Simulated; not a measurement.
**Carriers in CuI (P6_3mc)**

```
Cu I
1.0
     4.18771    0.00000    0.00000
    -2.09385    3.62666    0.00000
     0.00000    0.00000    6.89527
Cu I
2 2
Direct
  0.33333 0.66667 0.00621
  0.66667 0.33333 0.50621
  0.33333 0.66667 0.37879
  0.66667 0.33333 0.87879
```

Conventional cell: a = 4.188 Å, b = 4.188 Å, c = 6.895 Å, α = 90.00°, β = 90.00°, γ = 120.00°. Cu (atom 1) is surrounded by 4 I at 2.57 Å. I (atom 3) has 4 Cu at 2.57 Å as nearest neighbours.

Computed, not measured; unless marked otherwise by PBEsol, all-electron LAPW, scalar-relativistic. k mesh 6×6×4, fixed occupations, basis error target 1 meV/atom. The cell was relaxed by PAW under this functional, which moved its volume by -8 % from the database entry's.

Extrema are searched on a 10×10×6 mesh and refined by Newton steps; masses come from band slopes 0.005 Å⁻¹ away, 1/m* = (1/ħ²) d²E/dk², negative for holes (the finite step makes the lightest masses up to about 3 % heavy). k is in units of the reciprocal vectors.

(1) Where are the band edges, and is the gap direct?

(2) What are the electron masses at the edge?

(3) Several bands lie at or near the hole edge, or its surface isn't an ellipsoid. What are the masses by direction?

(4) Along the Cartesian direction x+y+z the conduction slope is 0.2642 eV·Å one step out. What is it four steps out, and what does that say?

(5) What gap does PAW give in the same cell?

(6) Cells strained by ±0.5 % (all lengths, zz alone, equal engineering shears γ in yz, zx, xy; ions relaxed) give deformation potentials. How do the edge levels move, in eV per unit strain against the centre of the top valence set?

Answers

(1) The valence maximum lies at Gamma (0.000, 0.000, 0.000) and the conduction minimum at Gamma (0.000, 0.000, 0.000), so the Kohn-Sham gap of 1.220 eV is direct.

(2) The principal masses are 0.132, 0.151, 0.151 mₑ. One valley has a density-of-states mass (m₁m₂m₃)^(1/3) = 0.145; the direction-averaged conductivity mass 3/Σ(1/mᵢ) is 0.144 mₑ.

(3) 

| direction | branch from the edge | its level at the point (eV from the edge) | m*/mₑ |
| --- | --- | --- | --- |
| x | 1 | 0.000 | -1.47 |
| x | 2 | 0.000 | -0.183 |
| x | 3 | -0.091 | -1.37 |
| y | 1 | 0.000 | -1.47 |
| y | 2 | 0.000 | -0.183 |
| y | 3 | -0.091 | -1.37 |
| z | 1 | 0.000 | -1.34 |
| z | 2 | 0.000 | -1.34 |
| z | 3 | -0.091 | -0.157 |
| x+y | 1 | 0.000 | -1.47 |
| x+y | 2 | 0.000 | -0.183 |
| x+y | 3 | -0.091 | -1.37 |
| x+z | 1 | 0.000 | -1.4 |
| x+z | 2 | 0.000 | -0.322 |
| x+z | 3 | -0.091 | -0.281 |
| y+z | 1 | 0.000 | -1.4 |
| y+z | 2 | 0.000 | -0.322 |
| y+z | 3 | -0.091 | -0.281 |
| x+y+z | 1 | 0.000 | -1.42 |
| x+y+z | 2 | 0.000 | -0.257 |
| x+y+z | 3 | -0.091 | -0.381 |

(4) 1.042 eV·Å, 3.946 times the first; a parabola would give 4, so the band is nearly parabolic here.

(5) 1.219 eV, -1 meV from the LAPW value.

(6) 

```csv
point,k,side,bands,level (eV),d/dlnV,d/dε_zz,d/dγ,split/ε_zz,split/γ
Gamma,0.00 0.00 0.00,valence,2,0.000,0.00,0.00,0.00*,0.00,1.71
Gamma,0.00 0.00 0.00,conduction,1,1.221,-2.95,-4.36,0.00*,–,–
A,0.00 0.00 -0.50,conduction,2,2.354,-1.62,1.95,0.00,0.00,0.06
M,-0.50 0.00 0.00,valence,1,-0.800,1.69,2.92,1.33,–,–
M,-0.50 0.00 0.00,conduction,1,2.547,1.22,4.91,5.55,–,–
M,-0.50 0.50 0.00,valence,1,-0.800,1.69,2.92,-1.34,–,–
M,-0.50 0.50 0.00,conduction,1,2.547,1.22,4.91,-5.56,–,–
M,0.00 -0.50 0.00,valence,1,-0.800,1.69,2.92,0.00,–,–
M,0.00 -0.50 0.00,conduction,1,2.547,1.22,4.91,0.00,–,–
L,-0.50 0.00 -0.50,conduction,2,2.420,0.38,-2.40,1.87,0.00,7.20
L,-0.50 0.50 -0.50,conduction,2,2.420,0.38,-2.40,-1.88,0.00,1.93
L,0.00 -0.50 -0.50,conduction,2,2.420,0.38,-2.40,0.00,0.00,5.27
```

Sets with another level within 0.15 eV are left out, since it mixes in under strain; the reference set stays in any case. Entries marked * vanish by symmetry to first order; what they show is the residue of the finite step. These cells use a basis error target of 0.5 meV/atom.

Caveats: no spin-orbit coupling on heavy atoms; semilocal gaps are low, and what follows the gap (onsets, screening, light masses) shifts with it; without spin-orbit coupling, bands that meet at the valence top are not the light and heavy holes of experiment; the frozen-core PAW files of the compared runs were fitted under PBE, their cores solved anew for this functional.

Run times: 10 timed runs behind this (inputs of 4 atoms) took 11 s to 6.5 min of wall time each (median 1.9 min), on 2 threads of Intel Xeon Platinum 8375C (Ice Lake). Of these: PBEsol band structure, 2.5 min. Launch command: `dft run input.yaml --threads 2 --pin off --max-ram 6144MiB --backend cpu --events-out ev --progress --plain --runs-dir out`. The hosts were shared with other jobs. The program was a development build.
